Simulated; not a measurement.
# SnS (Fm-3m): a series of runs

Aim: see how the results for SnS move with the level of theory and the settings. Levels: LDA, PBE, PBEsol, RPBE, revPBE, BLYP. Tasks: band structure.

All numbers are computed with an electronic-structure code; they aren't measurements. Logs are shortened: lines on timing, memory, paths and dates and some standing lists are left out, and cuts for length are marked.

### Step 1. The structure

Symmetry: Fm-3m, No. 225, cubic system. Conventional cell: a = 5.800 Å, b = 5.800 Å, c = 5.800 Å, α = 90.00°, β = 90.00°, γ = 90.00°. Sn (site symmetry m-3m) is surrounded by 6 S at 2.90 Å. Around S (site symmetry m-3m) lie 6 Sn at 2.90 Å.

Measurements of this composition are mostly on another form, of space group No. 62.

### Step 2. Band structure, LDA

Contents of input.yaml:

```yaml
crystal:
  lattice:
    - [0.0, 2.9, 2.9]
    - [2.9, 0.0, 2.9]
    - [2.9, 2.9, 0.0]
  atoms:
    - { symbol: Sn, position: [0.5, 0.5, 0.5] }
    - { symbol: S, position: [0.0, 0.0, 0.0] }
kpoints:
  mp_grid: { grid: [8, 8, 8] }
  band_path:
    path:
      - [0.0, 0.0, 0.0]
      - [0.5, 0.0, 0.5]
      - [0.5, 0.25, 0.75]
      - [0.375, 0.375, 0.75]
      - [0.0, 0.0, 0.0]
      - [0.5, 0.5, 0.5]
      - [0.625, 0.25, 0.625]
      - [0.5, 0.25, 0.75]
    npoints: 10
scf:
  occupations: { method: fermi_dirac, width: 0.05 }
hamiltonian:
  xc: lda
  pseudopotentials: { kind: all_electron, lapw: { basis_error: 0.001 } }
output:
  forces: true
  stress: true
  eigenvalues: true
```

Potentials or basis: all-electron LAPW, scalar-relativistic.

Launch:

```bash
$ dft run input.yaml --threads 1 --pin off --max-ram 3072MiB --backend cpu --events-out ev --progress --plain --runs-dir out
```

The log of the run:

```text
Warning: RAYON_NUM_THREADS=1 ignored (pool sized by the plan → 1); use --threads N
LAPW: plane waves up to 6.903 Å⁻¹, error target 1.0e-3 eV per atom; small_component_spin mean_spin; S in spheres of 1.295 Å, 14 of its electrons in bands, Dirac shells []; Sn in spheres of 1.605 Å, 22 of its electrons in bands, Dirac shells [] (how accurate: hamiltonian.pseudopotentials.lapw.basis_error, Limitations)
Engine: dft, aarch64-unknown-linux-gnu
Pseudopotentials: kind: all_electron
Pseudopotential: Sn, LAPW, valence charge 22, lapw/all_electron/scalar/gaussian/Sn, Koelling and Harmon's equation, gaussian nucleus
Pseudopotential: S, LAPW, valence charge 14, lapw/all_electron/scalar/gaussian/S, Koelling and Harmon's equation, gaussian nucleus
Functional definition: SPW92
  exchange = slater_x
  correlation = pw_c
Crystal: 2 atoms, lattice volume = 48.778 Å³
Basis set: ecut = 181.57389722510413 eV, 283 PW (Γ), exchange–correlation at level 2
Bands: 22, of which v1, the nominal top of the filled ones, is band 18 counted from 1 (17 counted from 0)
Symmetry: 48 space group operations
Space group: Fm-3m (ITA 225), of the structure as read, at distance tolerance 3.7e-5 Å
k-points: 29 of 512
Non-local potential: Sn, projectors of the file, none
Non-local potential: S, projectors of the file, none
Initial density: superposition of atomic densities (chi_scale 0.1, normalization cell, long waves kept (reshape's long-wave potential 0.00 eV rms))
Initial wavefunctions: plane waves of lowest kinetic energy (no species holds an atomic orbital)
Functional: x = slater, c = lda
iter 1 solved again at ethr=2.47e-3 eV; its pass at ethr=1.00e-1 eV (dr2=8.89e-1 eV) is discarded
SCF iter   1: F=—  HF=-178776.331091 eV  |F-HF|=—  |Δ(HF+E_count)|=         —  Δρ=2.90e-2  dr2=8.89e-1  ethr=2.47e-3  ⟨swp⟩=2.0  Hψ=4194  notcnv=0
preconditioner: auto → none  [insulator: Δε(μ)=0.376 eV  Ē_g=17.199 eV  σ=0.050 eV  W_gap=0.95  n_scr=14 (ndim 8)  ℏωp=23.8 eV  f_vac=0.003  D(μ)=0.01/eV (n_scr^D=0)  ε∞_Penn≈2.9]
iter 2 solved again at ethr=1.81e-4 eV; its pass at ethr=2.47e-3 eV (dr2=6.53e-2 eV) is discarded
SCF iter   2: F=—  HF=-178776.074431 eV  |F-HF|=—  |Δ(HF+E_count)|=   2.57e-1  Δρ=9.79e-3  dr2=6.54e-2  ethr=1.81e-4  ⟨swp⟩=2.0  Hψ=3413  notcnv=0  defer=1
SCF iter   3: F=—  HF=-178776.011268 eV  |F-HF|=—  |Δ(HF+E_count)|=   6.32e-2  Δρ=4.01e-3  dr2=1.12e-2  ethr=1.81e-4  ⟨swp⟩=2.2  Hψ=2036  notcnv=0
SCF iter   4: F=—  HF=-178776.008929 eV  |F-HF|=—  |Δ(HF+E_count)|=         —  Δρ=3.96e-4  dr2=6.75e-5  ethr=3.11e-5  ⟨swp⟩=2.0  Hψ=1916  notcnv=0
the basis was enlarged: its passes take 32.6 KiB over the memory plan, 1 of 1 planned eigensolver slots
SCF iter   5: F=—  HF=-178776.008840 eV  |F-HF|=—  |Δ(HF+E_count)|=   8.91e-5  Δρ=1.14e-4  dr2=8.43e-6  ethr=1.88e-7  ⟨swp⟩=2.0  Hψ=1916  notcnv=0
SCF iter   6: F=—  HF=-178776.008836 eV  |F-HF|=—  |Δ(HF+E_count)|=   3.56e-6  Δρ=2.75e-5  dr2=6.53e-7  ethr=2.34e-8  ⟨swp⟩=2.0  Hψ=1917  notcnv=0
SCF iter   7: F=-178776.008836 eV  HF=-178776.008836 eV  |F-HF|=1.14e-9  |Δ(HF+E_count)|=   1.13e-7  Δρ=3.42e-6  dr2=5.92e-9  ethr=1.81e-9  ⟨swp⟩=2.0  Hψ=1916  notcnv=0
SCF 1 converged in 7 iterations: F = -178776.008836 eV  dr2 = 5.92e-9
NSCF: frozen V_eff on 71 k-points
SCF converged after 7 iterations
Free energy (F): -178776.008836 eV
Harris-Foulkes:  -178776.008836 eV  (|F-HF|=1.14e-9)
Internal energy: -178776.008793 eV  (E = F + TS)
E sigma→0 (E₀):  -178776.008814 eV
Entropy (-TS):   -0.000043 eV (-0.022 meV/atom)
Fermi energy:    10.531854 eV
--- Per-component energies (eV) ---
  E_band       = -1981.899035
  E_kinetic    = 187451.311162
  E_xc         = -5014.700047
  E_electrostatic = -361212.619908  (all electrons and nuclei)
  E_smearing   = -0.000043  (= −TS)
  E_closure    = 0.000000  (closes the sum)
  E_atoms      = -178765.997929  (free atoms, spherical and without spin; not in F)
  Σ components = -178776.008836   (vs F -178776.008836, Δ=0.00e0)
  Basis errors (estimates in eV, not in F): energy 3.6e-4 per atom: plane waves 3.2e-4 (1.8e-4 summed), levels above the bands 7.7e-52, relativity 9.1e-10, radial functions 4.0e-5, core shells 4.6e-10; eigenvalues (radial functions only) 1.6e-5; not estimated: angular momenta, meshes, grids; target (lapw.basis_error) 1.0e-3; muffin-tin radii S 1.295 Å, Sn 1.605 Å
--- Forces (eV/Å), atoms counted from 1 ---
  atom   1  Sn     0.00000000     0.00000000     0.00000000
  atom   2  S     -0.00000000     0.00000000    -0.00000000
  max |Σ_I F_I| component: 5.75e-31 eV/Å
--- Stress (GPa, compression-positive) ---
       -3.356775      -0.000000      -0.000000
       -0.000000      -3.356775       0.000000
       -0.000000       0.000000      -3.356775
  P = ⅓ Tr σ = -3.3568 GPa (-33.568 kbar)
--- Band table (eV; the first three rows and the last of 29) ---
  k-point 0: bands = ["-194.4617", "-140.1656", "-140.1656", "-140.1656", "-118.8115", "-74.7312", "-74.7312", "-74.7312", "-11.1657", "-11.1657", "-11.1657", "-11.1629", "-11.1629", "-3.6232", "5.4029", "7.7851", "7.7851", "7.7851", "15.0394", "15.0394", "15.0394", "16.2472"]
  k-point 1: bands = ["-194.4617", "-140.1656", "-140.1656", "-140.1656", "-118.8115", "-74.7312", "-74.7312", "-74.7312", "-11.1655", "-11.1655", "-11.1652", "-11.1618", "-11.1618", "-3.4945", "4.7092", "7.8046", "7.8046", "8.3519", "13.9726", "14.1832", "14.1832", "16.3813"]
  k-point 2: bands = ["-194.4617", "-140.1656", "-140.1656", "-140.1656", "-118.8115", "-74.7312", "-74.7312", "-74.7312", "-11.1692", "-11.1692", "-11.1640", "-11.1549", "-11.1549", "-3.1423", "3.4926", "7.8688", "7.8688", "9.2108", "12.5441", "12.9388", "12.9388", "16.6744"]
  k-point 28: bands = ["-194.4617", "-140.1656", "-140.1656", "-140.1656", "-118.8115", "-74.7312", "-74.7312", "-74.7312", "-11.1902", "-11.1605", "-11.1577", "-11.1577", "-11.1384", "-2.0918", "3.2756", "5.2754", "5.2754", "9.2789", "11.9954", "14.7076", "14.7076", "17.9064"]
```

Wall time 9.1 s (1 thread of Arm Neoverse V1, shared host); peak memory 0.26 GiB.

What came out:

| Item | Value |
| --- | --- |
| Free energy | -178776.0088 eV |
| Pressure | -3.4 GPa |
| Band gap along the path | 0.30 eV, indirect (least direct gap 0.32 eV) |

Levels at the corners of the path, in eV from the valence-band top:
```
point  band 14  band 15  band 16  band 17  band 18  band 19  band 20  band 21  band 22
    Γ   -13.97    -4.94    -2.56    -2.56    -2.56     4.69     4.69     4.69     5.90
    X   -12.48    -6.00    -5.87    -3.97    -3.97     2.95     5.35     5.35     5.44
    W   -12.44    -7.07    -5.07    -5.07    -1.07     1.65     4.36     4.36     7.56
    K   -12.48    -7.20    -5.45    -3.49    -2.63     3.02     3.63     4.86     5.54
    Γ   -13.97    -4.94    -2.56    -2.56    -2.56     4.69     4.69     4.69     5.90
    L   -12.82    -8.36    -2.33    -2.33    -0.10     0.58     1.35     1.35     8.20
    U   -12.48    -7.20    -5.45    -3.49    -2.63     3.02     3.63     4.86     5.54
    W   -12.44    -7.07    -5.07    -5.07    -1.07     1.65     4.36     4.36     7.56
```

Caveat: spin-orbit coupling is left out, which moves the levels of the heavy elements.

### Step 3. Band structure, PBE

input.yaml: that of step 2 with these lines changed.

```diff
@@ -24,3 +24,3 @@
 hamiltonian:
-  xc: lda
+  xc: pbe
   pseudopotentials: { kind: all_electron, lapw: { basis_error: 0.001 } }
```

Potentials or basis: all-electron LAPW, scalar-relativistic.

Launch:

```bash
$ dft run input.yaml --threads 1 --pin off --max-ram 3072MiB --backend cpu --events-out ev --progress --plain --runs-dir out
```

The log of the run:

```text
Warning: RAYON_NUM_THREADS=1 ignored (pool sized by the plan → 1); use --threads N
LAPW: plane waves up to 6.896 Å⁻¹, error target 1.0e-3 eV per atom; small_component_spin mean_spin; S in spheres of 1.295 Å, 14 of its electrons in bands, Dirac shells []; Sn in spheres of 1.605 Å, 22 of its electrons in bands, Dirac shells [] (how accurate: hamiltonian.pseudopotentials.lapw.basis_error, Limitations)
Engine: dft, aarch64-unknown-linux-gnu
Pseudopotentials: kind: all_electron
Pseudopotential: Sn, LAPW, valence charge 22, lapw/all_electron/scalar/gaussian/Sn, Koelling and Harmon's equation, gaussian nucleus
Pseudopotential: S, LAPW, valence charge 14, lapw/all_electron/scalar/gaussian/S, Koelling and Harmon's equation, gaussian nucleus
Functional definition: PBE
  parameter kappa = 0.804
  parameter beta = 0.06672455060314922
[... 43 lines left out ...]
--- Forces (eV/Å), atoms counted from 1 ---
  atom   1  Sn     0.00000000    -0.00000000     0.00000000
  atom   2  S     -0.00000000     0.00000000     0.00000000
  max |Σ_I F_I| component: 4.03e-31 eV/Å
--- Stress (GPa, compression-positive) ---
        1.303636      -0.000000       0.000000
       -0.000000       1.303636      -0.000000
        0.000000      -0.000000       1.303636
  P = ⅓ Tr σ = 1.3036 GPa (13.036 kbar)
--- Band table (eV; the first three rows and the last of 29) ---
  k-point 0: bands = ["-195.1703", "-139.9501", "-139.9501", "-139.9501", "-118.9826", "-74.7704", "-74.7704", "-74.7704", "-11.0033", "-11.0033", "-11.0033", "-10.9945", "-10.9945", "-3.3673", "5.8312", "8.0503", "8.0503", "8.0503", "15.4767", "15.4767", "15.4767", "16.5823"]
  k-point 1: bands = ["-195.1703", "-139.9501", "-139.9501", "-139.9501", "-118.9826", "-74.7704", "-74.7704", "-74.7704", "-11.0028", "-11.0018", "-11.0018", "-10.9948", "-10.9948", "-3.2416", "5.1050", "8.0687", "8.0687", "8.6585", "14.3884", "14.5929", "14.5929", "16.7654"]
  k-point 2: bands = ["-195.1703", "-139.9501", "-139.9501", "-139.9501", "-118.9826", "-74.7704", "-74.7704", "-74.7704", "-11.0028", "-11.0028", "-11.0015", "-10.9907", "-10.9907", "-2.8988", "3.8734", "8.1291", "8.1291", "9.5589", "12.9529", "13.3371", "13.3371", "17.0781"]
  k-point 28: bands = ["-195.1703", "-139.9501", "-139.9501", "-139.9501", "-118.9826", "-74.7705", "-74.7705", "-74.7704", "-11.0211", "-10.9955", "-10.9955", "-10.9922", "-10.9770", "-1.8841", "3.6980", "5.5856", "5.5856", "9.5804", "12.4095", "15.0806", "15.0806", "18.3070"]
```

bands.tsv:

```text
# k_distance	band_0	band_1	band_2	band_3	band_4	band_5	band_6	band_7	band_8	band_9	band_10	band_11	band_12	band_13	band_14	band_15	band_16	band_17	band_18	band_19	band_20	band_21
# fermi_ev = 10.935114
# lock_threshold_ev = 1e-6
[... 16 lines left out ...]
0.541654	-206.105420	-150.885210	-150.885209	-150.885209	-129.917719	-85.705553	-85.705532	-85.705532	-21.945611	-21.943468	-21.925439	-21.925439	-21.923998	-13.676899	-6.719415	-3.631968	-3.631968	-2.068275	1.837684	3.687085	4.330158	4.330158
[... 63 lines left out ...]
5.103257	-206.105420	-150.885208	-150.885208	-150.885208	-129.917717	-85.705573	-85.705570	-85.705549	-21.956313	-21.932014	-21.929154	-21.927256	-21.912121	-12.820622	-7.241631	-5.417233	-5.261733	-1.383373	1.502581	4.051864	4.233341	7.147957
5.141557	-206.105420	-150.885209	-150.885208	-150.885208	-129.917717	-85.705571	-85.705571	-85.705549	-21.956258	-21.930589	-21.930589	-21.927338	-21.912074	-12.819249	-7.237158	-5.349514	-5.349514	-1.354761	1.474376	4.145533	4.145533	7.371877
```

Run time: 9.5 s. Hardware: 1 thread of Arm Neoverse V1, shared host; peak memory 0.27 GiB.

What came out:

| Item | Value |
| --- | --- |
| Free energy | -178952.9330 eV |
| Pressure | 1.3 GPa |
| Band gap along the path | 0.29 eV, direct |

Levels at the corners of the path, in eV from the valence-band top:
```csv
point,band 14,band 15,band 16,band 17,band 18,band 19,band 20,band 21,band 22
Γ,-14.12,-4.93,-2.71,-2.71,-2.71,4.72,4.72,4.72,5.82
X,-12.68,-5.97,-5.96,-4.09,-4.09,2.91,5.35,5.35,5.42
W,-12.64,-7.06,-5.17,-5.17,-1.18,1.65,4.32,4.32,7.55
K,-12.68,-7.20,-5.54,-3.62,-2.69,2.99,3.60,4.83,5.53
Γ,-14.12,-4.93,-2.71,-2.71,-2.71,4.72,4.72,4.72,5.82
L,-13.02,-8.37,-2.49,-2.49,-0.09,0.54,1.34,1.34,8.22
U,-12.68,-7.20,-5.54,-3.62,-2.69,2.99,3.60,4.83,5.53
W,-12.64,-7.06,-5.17,-5.17,-1.18,1.65,4.32,4.32,7.55
```

Caveat: spin-orbit coupling is left out, which moves the levels of the heavy elements.

### Step 4. Band structure, PBEsol

input.yaml: that of step 3 with these lines changed.

```diff
@@ -24,3 +24,3 @@
 hamiltonian:
-  xc: pbe
+  xc: pbesol
   pseudopotentials: { kind: all_electron, lapw: { basis_error: 0.001 } }
```

Launch:

```bash
$ dft run input.yaml --threads 1 --pin off --max-ram 3072MiB --backend cpu --events-out ev --progress --plain --runs-dir out
```

It took 9.3 s on 1 thread of Arm Neoverse V1, shared host; peak memory 0.27 GiB.

Results (log left out):

| Property | Result |
| --- | --- |
| Free energy | -178861.4296 eV |
| Pressure | -1.8 GPa |
| Band gap along the path | 0.30 eV, indirect (least direct gap 0.36 eV) |

Levels at the corners of the path, in eV from the valence-band top:
| point | band 16 | band 17 | band 18 | band 19 | band 20 | band 21 |
| --- | --- | --- | --- | --- | --- | --- |
| Γ | -2.61 | -2.61 | -2.61 | 4.77 | 4.77 | 4.77 |
| X | -5.91 | -4.01 | -4.01 | 2.87 | 5.41 | 5.41 |
| W | -5.12 | -5.12 | -1.08 | 1.68 | 4.35 | 4.35 |
| K | -5.49 | -3.54 | -2.62 | 3.02 | 3.66 | 4.88 |
| Γ | -2.61 | -2.61 | -2.61 | 4.77 | 4.77 | 4.77 |
| L | -2.39 | -2.39 | -0.10 | 0.62 | 1.38 | 1.38 |
| U | -5.49 | -3.54 | -2.62 | 3.02 | 3.66 | 4.88 |
| W | -5.12 | -5.12 | -1.08 | 1.68 | 4.35 | 4.35 |

Caveat: spin-orbit coupling is left out, which moves the levels of the heavy elements.

### Step 5. Band structure, RPBE

input.yaml: that of step 4 with these lines changed.

```diff
@@ -24,3 +24,3 @@
 hamiltonian:
-  xc: pbesol
+  xc: rpbe
   pseudopotentials: { kind: all_electron, lapw: { basis_error: 0.001 } }
```

Launch:

```bash
$ dft run input.yaml --threads 1 --pin off --max-ram 3072MiB --backend cpu --events-out ev --progress --plain --runs-dir out
```

It took 9.4 s on 1 thread of Arm Neoverse V1, shared host; peak memory 0.27 GiB.

It converged, with:

```yaml
Free_energy: -178964.9256 eV
Pressure: 3.1 GPa
Band_gap_along_the_path: 0.25 eV, direct
```

Levels at the corners of the path, in eV from the valence-band top:
| point | band 15 | band 16 | band 17 | band 18 | band 19 | band 20 | band 21 | band 22 |
| --- | --- | --- | --- | --- | --- | --- | --- | --- |
| Γ | -4.93 | -2.79 | -2.79 | -2.79 | 4.70 | 4.70 | 4.70 | 5.78 |
| X | -6.02 | -5.97 | -4.16 | -4.16 | 2.91 | 5.33 | 5.33 | 5.41 |
| W | -7.09 | -5.23 | -5.23 | -1.25 | 1.63 | 4.30 | 4.30 | 7.53 |
| K | -7.23 | -5.60 | -3.70 | -2.73 | 2.97 | 3.56 | 4.82 | 5.52 |
| Γ | -4.93 | -2.79 | -2.79 | -2.79 | 4.70 | 4.70 | 4.70 | 5.78 |
| L | -8.41 | -2.58 | -2.58 | -0.09 | 0.49 | 1.31 | 1.31 | 8.25 |
| U | -7.23 | -5.60 | -3.70 | -2.73 | 2.97 | 3.56 | 4.82 | 5.52 |
| W | -7.09 | -5.23 | -5.23 | -1.25 | 1.63 | 4.30 | 4.30 | 7.53 |

Caveat: spin-orbit coupling is left out, which moves the levels of the heavy elements.

### Step 6. Band structure, revPBE

input.yaml: that of step 5 with these lines changed.

```diff
@@ -24,3 +24,3 @@
 hamiltonian:
-  xc: rpbe
+  xc: revpbe
   pseudopotentials: { kind: all_electron, lapw: { basis_error: 0.001 } }
```

Potentials or basis: all-electron LAPW, scalar-relativistic.

Launch:

```bash
$ dft run input.yaml --threads 1 --pin off --max-ram 3072MiB --backend cpu --events-out ev --progress --plain --runs-dir out
```

Run time: 9.6 s. Hardware: 1 thread of Arm Neoverse V1, shared host; peak memory 0.27 GiB.

Results (log left out):

| Item | Value |
| --- | --- |
| Free energy | -178961.4843 eV |
| Pressure | 2.6 GPa |
| Band gap along the path | 0.26 eV, direct |

Levels at the corners of the path, in eV from the valence-band top:
```csv
point,band 14,band 15,band 16,band 17,band 18,band 19,band 20,band 21,band 22
Γ,-14.18,-4.93,-2.77,-2.77,-2.77,4.71,4.71,4.71,5.79
X,-12.74,-6.00,-5.97,-4.14,-4.14,2.91,5.34,5.34,5.41
W,-12.70,-7.08,-5.22,-5.22,-1.23,1.64,4.31,4.31,7.54
K,-12.74,-7.22,-5.58,-3.68,-2.72,2.97,3.58,4.82,5.52
Γ,-14.18,-4.93,-2.77,-2.77,-2.77,4.71,4.71,4.71,5.79
L,-13.08,-8.40,-2.56,-2.56,-0.09,0.51,1.32,1.32,8.24
U,-12.74,-7.22,-5.58,-3.68,-2.72,2.97,3.58,4.82,5.52
W,-12.70,-7.08,-5.22,-5.22,-1.23,1.64,4.31,4.31,7.54
```

Caveat: spin-orbit coupling is left out, which moves the levels of the heavy elements.

### Step 7. Band structure, BLYP

input.yaml: that of step 6 with these lines changed.

```diff
@@ -24,3 +24,3 @@
 hamiltonian:
-  xc: revpbe
+  xc: blyp
   pseudopotentials: { kind: all_electron, lapw: { basis_error: 0.001 } }
```

Launch:

```bash
$ dft run input.yaml --threads 1 --pin off --max-ram 3072MiB --backend cpu --events-out ev --progress --plain --runs-dir out
```

Run time: 9.4 s. Hardware: 1 thread of Arm Neoverse V1, shared host; peak memory 0.27 GiB.

Results (log left out):

```yaml
Free_energy: -178973.8500 eV
Pressure: 5.6 GPa
Band_gap_along_the_path: 0.09 eV, direct
```

Levels at the corners of the path, in eV from the valence-band top:
| point | band 16 | band 17 | band 18 | band 19 | band 20 | band 21 |
| --- | --- | --- | --- | --- | --- | --- |
| Γ | -2.80 | -2.80 | -2.80 | 4.49 | 4.49 | 4.49 |
| X | -5.96 | -4.15 | -4.15 | 3.13 | 5.14 | 5.14 |
| W | -5.19 | -5.19 | -1.33 | 1.52 | 4.31 | 4.31 |
| K | -5.55 | -3.68 | -2.81 | 2.95 | 3.43 | 4.75 |
| Γ | -2.80 | -2.80 | -2.80 | 4.49 | 4.49 | 4.49 |
| L | -2.56 | -2.56 | -0.09 | 0.32 | 1.22 | 1.22 |
| U | -5.55 | -3.68 | -2.81 | 2.95 | 3.43 | 4.75 |
| W | -5.19 | -5.19 | -1.33 | 1.52 | 4.31 | 4.31 |

Caveat: spin-orbit coupling is left out, which moves the levels of the heavy elements.

### Step 8. Overview

| level | cutoff (eV) | pressure (GPa) |
| --- | --- | --- |
| LDA | 182 | -3.4 |
| PBE | 181 | 1.3 |
| PBEsol | 181 | -1.8 |
| RPBE | 181 | 3.1 |
| revPBE | 181 | 2.6 |
| BLYP | 182 | 5.6 |

Alike in all rows: task band structure; potentials or basis all-electron LAPW, scalar-relativistic; no spin polarisation; cell as given; k mesh 8 × 8 × 8; smearing fermi-dirac 0.05 eV; basis error allowed 0.001 eV/atom.

The pressure there spans -3.4 GPa (LDA) to 5.6 GPa (BLYP); a positive pressure means that this level wants a larger cell, a negative one a smaller.

Caveats: spin-orbit coupling is left out, which moves the levels of the heavy elements.

Compare energies only between runs with the same functional and basis.
